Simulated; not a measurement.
# NbN: one cell under several functionals

How much do pressure and electronic structure of NbN hang on the functional? The cell is held and solved under LDA, PBEsol, r²SCAN.

Program: an electronic-structure code. Level of theory: DFT, scalar-relativistic, functionals as named in each step. These are calculated values, not measurements.

### Step 1. The starting structure

It takes space group Fm-3m (No. 225, cubic). The conventional cell has a = 4.389 Å, b = 4.389 Å, c = 4.389 Å, α = 90.00°, β = 90.00°, γ = 90.00°. Nb (site symmetry m-3m) has 6 N at 2.19 Å in its first shell of neighbours. N (site symmetry m-3m) has 6 Nb at 2.19 Å in its first shell of neighbours.

Coordinates:

```cif
data_structure
_symmetry_space_group_name_H-M 'P 1'
_symmetry_Int_Tables_number 1
_cell_length_a 3.1035
_cell_length_b 3.1035
_cell_length_c 3.1035
_cell_angle_alpha 60.000
_cell_angle_beta 60.000
_cell_angle_gamma 60.000
_cell_volume 21.14
loop_
_atom_site_label
_atom_site_type_symbol
_atom_site_fract_x
_atom_site_fract_y
_atom_site_fract_z
_atom_site_occupancy
Nb1 Nb 0.50000 0.50000 0.50000 1
N1 N 0.00000 0.00000 0.00000 1
```

Atoms are numbered in the order of the input: Nb1, N2.

### Step 2. LDA, LAPW

File input.yaml:

```yaml
crystal:
  lattice:
    - [0.0, 2.1945, 2.1945]
    - [2.1945, 0.0, 2.1945]
    - [2.1945, 2.1945, 0.0]
  atoms:
    - { symbol: Nb, position: [0.5, 0.5, 0.5] }
    - { symbol: "N", position: [0.0, 0.0, 0.0] }
kpoints:
  mp_grid: { grid: [13, 13, 13] }
  band_path:
    path:
      - [0.0, 0.0, 0.0]
      - [0.5, 0.0, 0.5]
      - [0.625, 0.25, 0.625]
      - [0.375, 0.375, 0.75]
      - [0.0, 0.0, 0.0]
      - [0.5, 0.5, 0.5]
      - [0.5, 0.25, 0.75]
      - [0.5, 0.0, 0.5]
    npoints: 5
scf:
  occupations: { method: fermi_dirac, width: 0.08 }
hamiltonian:
  xc: lda
  pseudopotentials: { kind: all_electron, lapw: { basis_error: 0.00025 } }
output:
  forces: true
  stress: true
  eigenvalues: true
```

Run with:

```
> dft run input.yaml --threads 1 --pin off --max-ram 2048MiB --backend cpu --events-out ev --progress --plain --runs-dir out
```

### Step 3. LDA, PAW

input.yaml, as its differences from that of step 2:

```diff
@@ -25,3 +25,3 @@
   xc: lda
-  pseudopotentials: { kind: all_electron, lapw: { basis_error: 0.00025 } }
+  pseudopotentials: { kind: paw }
 output:
@@ -30 +30,6 @@
   eigenvalues: true
+  efg: { contact_densities: true }
+  write_density: true
+  write_potential: true
+  elf: true
+  volumetric_format: npy
```

### Step 4. PBEsol, LAPW

input.yaml, as its differences from that of step 3:

```diff
@@ -24,4 +24,4 @@
 hamiltonian:
-  xc: lda
-  pseudopotentials: { kind: paw }
+  xc: pbesol
+  pseudopotentials: { kind: all_electron, lapw: { basis_error: 0.00025 } }
 output:
@@ -30,6 +30 @@
   eigenvalues: true
-  efg: { contact_densities: true }
-  write_density: true
-  write_potential: true
-  elf: true
-  volumetric_format: npy
```

### Step 5. PBEsol, PAW

input.yaml, as its differences from that of step 4:

```diff
@@ -25,3 +25,3 @@
   xc: pbesol
-  pseudopotentials: { kind: all_electron, lapw: { basis_error: 0.00025 } }
+  pseudopotentials: { kind: paw }
 output:
@@ -30 +30,6 @@
   eigenvalues: true
+  efg: { contact_densities: true }
+  write_density: true
+  write_potential: true
+  elf: true
+  volumetric_format: npy
```

### Step 6. r²SCAN, LAPW

input.yaml, as its differences from that of step 5:

```diff
@@ -24,4 +24,4 @@
 hamiltonian:
-  xc: pbesol
-  pseudopotentials: { kind: paw }
+  xc: r2scan
+  pseudopotentials: { kind: all_electron, lapw: { basis_error: 0.00025 } }
 output:
@@ -30,6 +30 @@
   eigenvalues: true
-  efg: { contact_densities: true }
-  write_density: true
-  write_potential: true
-  elf: true
-  volumetric_format: npy
```

### Step 7. r²SCAN, PAW

input.yaml, as its differences from that of step 6:

```diff
@@ -25,3 +25,3 @@
   xc: r2scan
-  pseudopotentials: { kind: all_electron, lapw: { basis_error: 0.00025 } }
+  pseudopotentials: { kind: paw }
 output:
@@ -30 +30,2 @@
   eigenvalues: true
+  efg: { contact_densities: true }
```

(Steps that only read results are left out.)

**Question.** What will these runs give? Wanted: pressure, LDA; pressure, PBEsol; pressure, r²SCAN.

**Answer**, as computed:

```
               quantity      value
   pressure, LDA (LAPW)  -7.66 GPa
pressure, PBEsol (LAPW)  -2.04 GPa
pressure, r²SCAN (LAPW)   4.99 GPa
```

What this shows: LAPW pressures run LDA (-7.7 GPa) < PBEsol (-2.0 GPa) < r²SCAN (5.0 GPa); a lower pressure means a smaller equilibrium volume. Over the pairs set side by side here (LDA, PBEsol, r²SCAN), PAW stays within 0.10 GPa of LAPW.

Time and hardware: 6 timed runs behind this (inputs of 2 atoms) took 4.6 to 59 s of wall time each (median 19 s), on one thread of Arm Neoverse V1. The hosts were shared with other jobs. The program was a development build.
